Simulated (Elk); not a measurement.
# Eigenvalues along a path: Ba₂HN

```xyz
4
Lattice="2.0130 1.1622 6.8310 -2.0130 1.1622 6.8310 0.0000 -2.3244 6.8310" Properties=species:S:1:pos:R:3 pbc="T T T"
Ba    0.0000    0.0000    4.9191
Ba    0.0000    0.0000   15.5739
H     0.0000    0.0000    0.0000
N     0.0000    0.0000   10.2465
```

The cell is entry 4030485 of the Crystallography Open Database, unrelaxed.

Level of theory: DFT with PBE, scalar-relativistic, in Elk 11.2.3 (with local patches); a Γ-centred 8×8×8 k mesh, Fermi–Dirac smearing of 0.054 eV, R·Kmax = 7.5, lmax = 8, sphere radii Ba 3.02, H 1.51, N 1.94 bohr, no spin polarisation. all-electron APW+lo with Dirac cores.

Spin–orbit coupling is left out of the bands (the Dirac cores keep it), which matters for the heavy atoms. Elk's basis wasn't converged run by run; on seven test crystals its gaps without spin–orbit coupling lay within 0.04 eV of a second all-electron code.

Path points, in fractions of the reciprocal vectors: Γ (0.000, 0.000, 0.000), T (0.500, 0.500, 0.500), H2 (0.814, 0.186, 0.500), H0 (0.500, -0.186, 0.186), L (0.500, 0.000, 0.000), S0 (0.343, -0.343, 0.000), S2 (0.657, 0.000, 0.343), F (0.500, 0.000, 0.500). The distance column jumps between branches of the path. Levels in eV from the valence-band top; bands 13 to 33, counted from the lowest band of the run. The gap is 1.09 eV.

```
# k(1/Å) point b13 b14 b15 b16 b17 b18 b19 b20 b21 b22 b23 b24 b25 b26 b27 b28 b29 b30 b31 b32 b33
0.000 Γ -13.46 -11.75 -11.75 -11.67 -11.63 -11.63 -10.00 -2.95 -1.51 -0.68 -0.68 3.14 3.28 3.56 3.56 4.56 5.03 5.03 5.54 5.54 6.01
0.092 - -13.44 -11.75 -11.75 -11.70 -11.63 -11.63 -9.98 -2.96 -1.46 -0.68 -0.68 2.88 3.38 3.58 3.58 4.61 4.94 4.94 5.63 5.63 5.91
0.184 - -13.40 -11.79 -11.75 -11.75 -11.64 -11.64 -9.94 -2.98 -1.33 -0.67 -0.67 2.48 3.41 3.62 3.62 4.65 4.80 4.80 5.70 5.70 5.86
0.276 - -13.34 -11.90 -11.74 -11.74 -11.64 -11.64 -9.88 -3.00 -1.15 -0.66 -0.66 2.09 3.39 3.67 3.67 4.58 4.75 4.75 5.57 5.57 5.99
0.368 - -13.29 -12.00 -11.74 -11.74 -11.65 -11.65 -9.85 -3.02 -0.99 -0.66 -0.66 1.80 3.37 3.69 3.69 4.46 4.82 4.82 5.31 5.31 6.19
0.460 T -13.27 -12.03 -11.73 -11.73 -11.65 -11.65 -9.83 -3.02 -0.93 -0.66 -0.66 1.69 3.36 3.70 3.70 4.42 4.98 4.98 5.09 5.09 6.28
0.558 - -13.27 -12.04 -11.76 -11.75 -11.68 -11.65 -9.82 -2.99 -0.92 -0.67 -0.64 1.77 3.00 3.76 4.08 4.20 4.78 4.92 5.37 5.39 6.23
0.656 - -13.27 -12.09 -11.83 -11.80 -11.71 -11.66 -9.80 -2.92 -0.89 -0.71 -0.60 2.00 2.56 3.79 3.93 4.53 4.65 5.03 5.73 5.78 6.10
0.754 - -13.27 -12.18 -11.94 -11.83 -11.75 -11.69 -9.78 -2.84 -0.84 -0.72 -0.53 2.20 2.26 3.41 4.21 4.54 4.89 5.24 5.90 6.03 6.26
0.852 - -13.28 -12.30 -12.05 -11.84 -11.79 -11.73 -9.77 -2.77 -0.77 -0.70 -0.43 1.94 2.41 3.20 4.35 4.54 5.18 5.54 5.88 6.17 6.74
0.950 - -13.32 -12.43 -12.14 -11.84 -11.84 -11.79 -9.78 -2.73 -0.67 -0.65 -0.30 1.77 2.31 3.26 4.05 4.77 5.55 5.90 5.97 6.40 7.05
1.048 - -13.36 -12.54 -12.20 -11.89 -11.88 -11.83 -9.80 -2.72 -0.59 -0.58 -0.16 1.71 2.12 3.39 3.76 4.89 5.96 6.00 6.51 6.69 7.27
1.146 - -13.40 -12.62 -12.27 -11.96 -11.92 -11.83 -9.80 -2.70 -0.52 -0.51 -0.04 1.74 1.98 3.49 3.55 5.03 5.96 6.26 7.01 7.11 7.32
1.244 - -13.41 -12.66 -12.36 -12.05 -11.92 -11.85 -9.80 -2.66 -0.48 -0.44 0.00 1.84 1.90 3.45 3.53 5.28 5.71 6.42 7.07 7.36 7.49
1.342 - -13.40 -12.66 -12.45 -12.14 -11.91 -11.87 -9.79 -2.61 -0.47 -0.37 -0.05 1.88 2.02 3.47 3.52 5.37 5.57 6.49 6.80 7.39 7.45
1.440 H2 -13.38 -12.62 -12.52 -12.22 -11.89 -11.89 -9.77 -2.53 -0.48 -0.31 -0.17 1.90 2.24 3.38 3.57 5.11 5.84 6.47 6.63 7.10 7.32
1.764 H0 -13.38 -12.62 -12.52 -12.22 -11.89 -11.89 -9.77 -2.53 -0.48 -0.31 -0.17 1.90 2.24 3.38 3.57 5.11 5.84 6.47 6.63 7.10 7.32
1.809 - -13.37 -12.61 -12.54 -12.24 -11.90 -11.89 -9.77 -2.50 -0.48 -0.30 -0.22 1.92 2.33 3.26 3.64 5.05 5.92 6.41 6.62 7.04 7.23
1.898 - -13.37 -12.59 -12.52 -12.25 -11.92 -11.88 -9.76 -2.46 -0.48 -0.41 -0.19 1.96 2.50 2.96 3.83 5.01 5.97 6.26 6.63 6.97 7.17
1.987 - -13.39 -12.61 -12.45 -12.23 -11.92 -11.88 -9.78 -2.44 -0.54 -0.47 -0.13 1.94 2.64 2.68 4.09 4.93 5.98 6.09 6.66 6.86 7.37
2.077 - -13.42 -12.64 -12.33 -12.19 -11.90 -11.89 -9.80 -2.47 -0.64 -0.44 -0.08 1.79 2.55 2.77 4.38 4.76 5.84 6.02 6.79 6.82 7.63
2.166 - -13.46 -12.67 -12.21 -12.17 -11.91 -11.86 -9.84 -2.52 -0.71 -0.40 -0.05 1.60 2.52 2.93 4.55 4.63 5.56 6.11 6.85 7.07 7.73
2.255 - -13.48 -12.69 -12.17 -12.10 -11.93 -11.81 -9.88 -2.56 -0.76 -0.36 -0.02 1.45 2.53 3.10 4.40 4.69 5.43 6.22 7.00 7.25 7.68
2.344 L -13.49 -12.70 -12.17 -12.05 -11.95 -11.80 -9.89 -2.58 -0.77 -0.35 -0.01 1.39 2.53 3.18 4.35 4.65 5.44 6.27 7.12 7.29 7.57
2.441 - -13.48 -12.68 -12.20 -12.04 -11.92 -11.79 -9.88 -2.58 -0.77 -0.35 -0.08 1.44 2.55 3.21 4.32 4.63 5.45 6.20 6.85 7.36 7.44
2.537 - -13.43 -12.63 -12.25 -12.02 -11.87 -11.78 -9.85 -2.60 -0.75 -0.37 -0.22 1.56 2.59 3.29 4.26 4.56 5.51 6.09 6.40 6.96 7.28
2.633 - -13.38 -12.55 -12.27 -11.99 -11.81 -11.76 -9.82 -2.64 -0.74 -0.39 -0.36 1.72 2.63 3.35 4.21 4.43 5.49 6.03 6.06 6.44 7.11
2.729 - -13.34 -12.45 -12.23 -11.94 -11.76 -11.73 -9.79 -2.72 -0.77 -0.43 -0.43 1.93 2.66 3.36 4.23 4.25 5.16 5.95 6.00 6.07 7.09
2.825 - -13.34 -12.32 -12.13 -11.90 -11.72 -11.70 -9.79 -2.83 -0.89 -0.49 -0.43 2.16 2.72 3.37 4.06 4.27 4.76 5.54 6.02 6.18 6.81
2.922 - -13.36 -12.15 -12.00 -11.85 -11.69 -11.67 -9.82 -2.91 -1.06 -0.54 -0.43 2.39 2.89 3.42 3.88 4.23 4.57 5.24 5.98 6.23 6.64
3.018 - -13.40 -11.98 -11.86 -11.81 -11.67 -11.65 -9.87 -2.96 -1.24 -0.60 -0.50 2.64 3.17 3.45 3.74 4.10 4.68 5.07 5.84 6.00 6.69
3.114 - -13.44 -11.84 -11.77 -11.73 -11.67 -11.64 -9.94 -2.96 -1.40 -0.65 -0.60 2.89 3.33 3.51 3.63 4.21 4.85 5.01 5.69 5.74 6.38
3.210 - -13.46 -11.76 -11.76 -11.67 -11.64 -11.63 -9.99 -2.95 -1.49 -0.68 -0.67 3.10 3.29 3.56 3.57 4.50 4.99 5.02 5.56 5.58 6.07
3.258 Γ -13.46 -11.75 -11.75 -11.67 -11.63 -11.63 -10.00 -2.95 -1.51 -0.68 -0.68 3.14 3.28 3.56 3.56 4.56 5.03 5.03 5.54 5.54 6.01
3.307 - -13.46 -11.76 -11.76 -11.67 -11.64 -11.63 -9.99 -2.95 -1.49 -0.68 -0.67 3.10 3.29 3.56 3.57 4.50 5.00 5.01 5.57 5.58 6.07
3.404 - -13.44 -11.84 -11.79 -11.72 -11.66 -11.64 -9.94 -2.96 -1.39 -0.65 -0.59 2.88 3.38 3.50 3.59 4.20 4.85 4.98 5.65 5.82 6.44
3.502 - -13.40 -11.95 -11.94 -11.77 -11.68 -11.65 -9.87 -2.97 -1.23 -0.59 -0.48 2.62 3.35 3.36 3.53 4.22 4.65 5.04 5.74 6.07 6.75
3.599 - -13.36 -12.12 -12.09 -11.82 -11.72 -11.66 -9.81 -2.93 -1.03 -0.52 -0.40 2.40 2.95 3.22 3.70 4.46 4.62 5.17 5.91 6.10 6.74
3.696 - -13.33 -12.27 -12.23 -11.88 -11.78 -11.67 -9.77 -2.84 -0.86 -0.44 -0.38 2.26 2.62 3.14 3.86 4.39 5.13 5.30 5.92 6.16 6.99
3.794 - -13.32 -12.36 -12.36 -11.95 -11.86 -11.68 -9.76 -2.71 -0.72 -0.45 -0.39 2.23 2.38 3.09 3.97 4.47 5.34 5.67 5.91 6.54 7.14
3.891 - -13.34 -12.46 -12.41 -12.03 -11.95 -11.71 -9.76 -2.56 -0.61 -0.57 -0.35 2.23 2.30 3.01 4.06 4.67 5.32 6.06 6.10 6.88 7.15
3.988 - -13.36 -12.52 -12.43 -12.07 -12.05 -11.74 -9.76 -2.44 -0.65 -0.53 -0.31 2.14 2.46 2.86 4.10 4.90 5.32 6.26 6.35 6.91 7.70
4.086 - -13.37 -12.54 -12.49 -12.15 -12.05 -11.78 -9.77 -2.39 -0.63 -0.48 -0.28 2.09 2.63 2.73 4.02 5.16 5.30 6.38 6.57 7.12 7.25
4.183 - -13.37 -12.56 -12.53 -12.23 -12.00 -11.82 -9.76 -2.42 -0.51 -0.45 -0.24 2.05 2.48 2.97 3.82 5.23 5.46 6.47 6.77 6.87 7.39
4.280 - -13.37 -12.60 -12.54 -12.25 -11.93 -11.87 -9.77 -2.48 -0.47 -0.34 -0.22 1.97 2.35 3.24 3.62 5.15 5.74 6.28 6.96 7.00 7.10
4.329 S0 -13.38 -12.59 -12.56 -12.23 -11.90 -11.89 -9.77 -2.51 -0.50 -0.26 -0.22 1.91 2.31 3.36 3.56 5.15 5.78 6.29 6.95 7.09 7.11
4.640 S2 -13.38 -12.59 -12.56 -12.23 -11.90 -11.89 -9.77 -2.51 -0.50 -0.26 -0.22 1.91 2.31 3.36 3.56 5.15 5.78 6.29 6.95 7.09 7.11
4.729 - -13.41 -12.62 -12.53 -12.15 -11.92 -11.85 -9.79 -2.54 -0.61 -0.23 -0.18 1.74 2.29 3.54 3.56 5.25 5.73 6.55 6.78 7.24 7.28
4.818 - -13.45 -12.68 -12.42 -12.09 -11.92 -11.82 -9.83 -2.54 -0.78 -0.25 -0.18 1.54 2.34 3.68 3.72 5.50 5.75 6.67 6.88 7.22 7.47
4.907 - -13.50 -12.73 -12.29 -12.07 -11.86 -11.79 -9.88 -2.50 -0.97 -0.27 -0.25 1.34 2.42 3.80 4.01 5.83 5.85 6.64 6.98 7.14 7.45
4.996 - -13.54 -12.76 -12.17 -12.08 -11.79 -11.78 -9.93 -2.45 -1.13 -0.36 -0.29 1.18 2.49 3.91 4.37 5.94 6.15 6.67 6.72 7.24 7.46
5.086 - -13.56 -12.78 -12.10 -12.08 -11.78 -11.75 -9.97 -2.41 -1.21 -0.43 -0.30 1.10 2.54 3.98 4.68 5.85 6.33 6.53 6.95 7.20 7.33
5.130 F -13.56 -12.78 -12.09 -12.08 -11.78 -11.75 -9.97 -2.40 -1.23 -0.44 -0.30 1.09 2.54 3.99 4.74 5.82 6.36 6.52 7.08 7.09 7.36
```

Run time: the Elk run behind this (4 atoms in its input) took 4.8 min (wall time) on one thread of Arm Neoverse N1. The command was `OMP_NUM_THREADS=1 elk`. The host was shared with other jobs, which can slow a run.
